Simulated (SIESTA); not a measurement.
Write the native input for SIESTA 5.4.2 that does the following.

* Task: band structure
* Functional: PBE
* Potentials or basis: PseudoDojo 0.4 standard (PBE files, fully relativistic)
* Basis: TZP (energy shift 0.003 Ry; two zetas on semicore shells)
* Grid cutoff: 800 Ry
* Energy shift: 0.003 Ry
* k mesh: 6 × 6 × 6
* Occupations: fermi-dirac, width 0.05 eV
* Spin: non-collinear spin, zero start, spin-orbit coupling
* Starting moments: [[0.0, 0.0, 0.0], [0.0, 0.0, 0.0]] μB

The system is HgS.

```
Hg S
1.0
     0.00000    2.92585    2.92585
     2.92585    0.00000    2.92585
     2.92585    2.92585    0.00000
Hg S
1 1
Direct
  0.00000 0.00000 0.00000
  0.75000 0.75000 0.75000
```

Measurements of this composition are mostly on another form, of space group No. 152.

These files were run (other wordings do the same):

HgS.fdf

```
SystemName                      Metacinnabar
SystemLabel                     HgS
NumberOfSpecies                 2
NumberOfAtoms                   2
%block ChemicalSpeciesLabel
  1  80 Hg
  2  16 S
%endblock ChemicalSpeciesLabel

LatticeConstant                 1.0 Ang
%block LatticeVectors
     0.0000000000     2.9258500000     2.9258500000
     2.9258500000     0.0000000000     2.9258500000
     2.9258500000     2.9258500000     0.0000000000
%endblock LatticeVectors
AtomicCoordinatesFormat         Fractional
%block AtomicCoordinatesAndAtomicSpecies
     0.0000000000     0.0000000000     0.0000000000  1  Hg
     0.7500000000     0.7500000000     0.7500000000  2  S
%endblock AtomicCoordinatesAndAtomicSpecies

%block kgrid.MonkhorstPack
    6   0   0  0.0
    0   6   0  0.0
    0   0   6  0.0
%endblock kgrid.MonkhorstPack
XC.Functional                   GGA
XC.Authors                      PBE
PAO.BasisSize                   TZP
PAO.EnergyShift                 0.003 Ry
Mesh.Cutoff                     800 Ry
Spin                            spin-orbit
%block DM.InitSpin
    1   0.000     0.00     0.00
    2   0.000     0.00     0.00
%endblock DM.InitSpin
WriteOrbMom                     true
OccupationFunction              FD
ElectronicTemperature           0.05 eV
MaxSCFIterations                120
SCF.MustConverge                false
SCF.Mixer.Method                Pulay
SCF.Mixer.Weight                0.25
SCF.Mixer.History               8
SCF.DM.Tolerance                5.0e-05
SCF.H.Tolerance                 1.0e-03 eV
WriteForces                     true
Charge.Mulliken                 end
BandLinesScale                  ReciprocalLatticeVectors
%block BandLines
    1    0.000000   0.000000   0.000000  \Gamma
   12    0.500000   0.000000   0.500000  X
    6    0.500000   0.250000   0.750000  W
    4    0.375000   0.375000   0.750000  K
   13    0.000000   0.000000   0.000000  \Gamma
   11    0.500000   0.500000   0.500000  L
    8    0.625000   0.250000   0.625000  U
    4    0.500000   0.250000   0.750000  W
    9    0.500000   0.500000   0.500000  L
    8    0.375000   0.375000   0.750000  K
    1    0.625000   0.250000   0.625000  U
    4    0.500000   0.000000   0.500000  X
%endblock BandLines
%block PAO.Basis
  Hg 5
  n=5 0 2
    2.588 0.000
  n=6 0 3
    5.726 0.000 0.000
  n=5 1 2
    3.057 0.000
  n=6 1 1
    5.726
  n=5 2 3
    4.977 0.000 0.000
%endblock PAO.Basis
```

Potentials or basis: PseudoDojo 0.4 standard (PBE files, fully relativistic), TZP (energy shift 0.003 Ry; two zetas on semicore shells).

Launch:

```console
$ siesta < HgS.fdf > HgS.out 2>&1
```

It gave:

* Pressure: 3.9 GPa
* Band gap on the k mesh: 0.08 eV, direct
* Band gap along the path: 0.03 eV, indirect (least direct gap 0.08 eV)
* Net moment: 0.00 μB per cell

Caveat: short orbitals over semicore shells can move pressures by several GPa; the valence orbitals were made in a potential fitted to the semicore shell under them, which widens gaps by tenths of an eV or more; the basis of atomic orbitals isn't converged, which shifts pressures, moduli and gaps.

Run time: 76 s on 1 thread of Intel(R) Xeon(R) Platinum 8259CL CPU @ 2.50GHz (Skylake/Cascade Lake) (shared host), peak memory 0.32 GiB.
